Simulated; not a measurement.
**Does relaxation matter for the field gradients of LuPO4?**

Start: an entry of the Crystallography Open Database (COD) (listed for 1273 K), atoms as given.

```
CELL_PARAMETERS angstrom
-3.41475 3.41475 2.99905
3.41475 -3.41475 2.99905
3.41475 3.41475 -2.99905
ATOMIC_POSITIONS crystal
Lu 0.75000 0.25000 0.50000
Lu 0.00000 0.00000 0.00000
P 0.50000 0.50000 0.00000
P 0.25000 0.75000 0.50000
O 0.51990 0.34310 0.17680
O 0.09310 0.41630 0.32320
O 0.16630 0.34310 0.82320
O 0.09310 0.76990 0.67680
O 0.23010 0.90690 0.32320
O 0.65690 0.48010 0.82320
O 0.58370 0.90690 0.67680
O 0.65690 0.83370 0.17680
```

Atom numbers follow the list; atoms alike are taken as one site, whose name carries the number of the first.

The numbers come from a DFT calculation (PBE, plane waves and PAW (field gradients read without the response of the frozen cores, which leaves them typically 4 to 6 % off), scalar-relativistic, 420 eV cutoff, Γ-centred 5×5×5 k-points, Fermi–Dirac smearing 0.02 eV).

The largest force at the start is 1.2 eV/Å. Relaxing the ions at fixed cell moves them by 0.035 Å at most (atom 11, O) and 0.029 Å rms.

| site | atom | moved (Å) | first shell before | first shell after | V_zz before (10²¹ V/m²) | η before |
| --- | --- | --- | --- | --- | --- | --- |
| Lu | 1 | 0.000 | 8 O at 2.28–2.39 Å | 8 O at 2.27–2.36 Å | -2.40 | 0.00 |
| P | 3 | 0.000 | 4 O at 1.53 Å | 4 O at 1.55 Å | -0.52 | 0.00 |
| O | 5 | 0.035 | 1 P at 1.53 Å, 2 Lu at 2.28–2.39 Å | 1 P at 1.55 Å, 2 Lu at 2.27–2.36 Å | 9.06 | 0.29 |

Question: What are V_zz and η after the relaxation?

Answer: 

```csv
site,atom,V_zz after,η after,change of V_zz
Lu,1,-3.93,0.00,-1.53
P,3,-0.83,0.00,-0.31
O,5,9.65,0.21,+0.59
```

The largest change of V_zz is on Lu, from -2.40 to -3.93. In per cent, |V_zz| changes by +64 on Lu, +58 on P, +7 on O (all sites that start above 0.5).

Without spin–orbit coupling the gradients at and beside Lu can be off by some per cent, at some sites by more.
Before: At this cell the principal stresses reach 6 GPa in size with PBE, which can matter for small gradients.

Of two timed runs behind this (inputs of 12 atoms), the shorter needed 4.7 s of wall time and the longer 15 s, on one thread of AMD EPYC 9R45 (Zen 5). Launch command: `dft run input.yaml --threads 1 --pin off --max-ram 3072MiB --backend cpu --events-out ev --progress --plain --runs-dir out`. The hosts were shared, so the times are rough. The program was a development build.
